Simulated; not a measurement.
# YRh: pressure against volume, fitted

```
CELL_PARAMETERS angstrom
3.40700 0.00000 0.00000
0.00000 3.40700 0.00000
0.00000 0.00000 3.40700
ATOMIC_POSITIONS crystal
Y 0.50000 0.50000 0.50000
Rh 0.00000 0.00000 0.00000
```

Atom numbers follow the list: Y1, Rh2.

The cell is COD entry 2310893, as deposited and not checked against the literature; nothing was relaxed.

Level of theory: DFT, PBEsol, all-electron LAPW, scalar-relativistic.

Numerical set-up: a Γ-centred 11×11×11 k mesh, Fermi–Dirac smearing of 0.05 eV, basis error target 1 meV/atom, no spin polarisation.

The cell is scaled evenly. Fractional coordinates are held (clamped ions).

| V (Å³/atom) | P (GPa) |
| --- | --- |
| 18.587 | 5.43 |
| 19.378 | -0.11 |
| 19.576 | -1.31 |
| 19.774 | -2.46 |
| 19.971 | -3.54 |
| 20.169 | -4.56 |
| 20.565 | -6.45 |
| 20.960 | -8.14 |

**Question.** Fit a third-order Birch–Murnaghan curve to the pressures.

**Answer.** P = (3B0/2)(y^(7/2) − y^(5/2))[1 + (3/4)(B0′ − 4)(y − 1)] with y = (V0/V)^(2/3) fits within 0.01 GPa for V0 = 19.361 Å³/atom, B0 = 121.9 GPa and B0′ = 4.36.

**Question.** Predict the pressure at the withheld volume, 18.983 Å³/atom.

**Answer.** There y = 1.0132, so the fit gives 2.51 GPa; the run gave 2.51 GPa.

Run times: 9 timed runs behind this (inputs of 2 atoms) took 16 to 18 s of wall time each (median 17 s), on one thread of Arm Neoverse V2 or Intel Xeon 6975P-C (Granite Rapids). Launch command: `dft run input.yaml --threads 1 --pin off --max-ram 3072MiB --backend cpu --events-out ev --progress --plain --runs-dir out`. The hosts were shared, and the program was a development build.
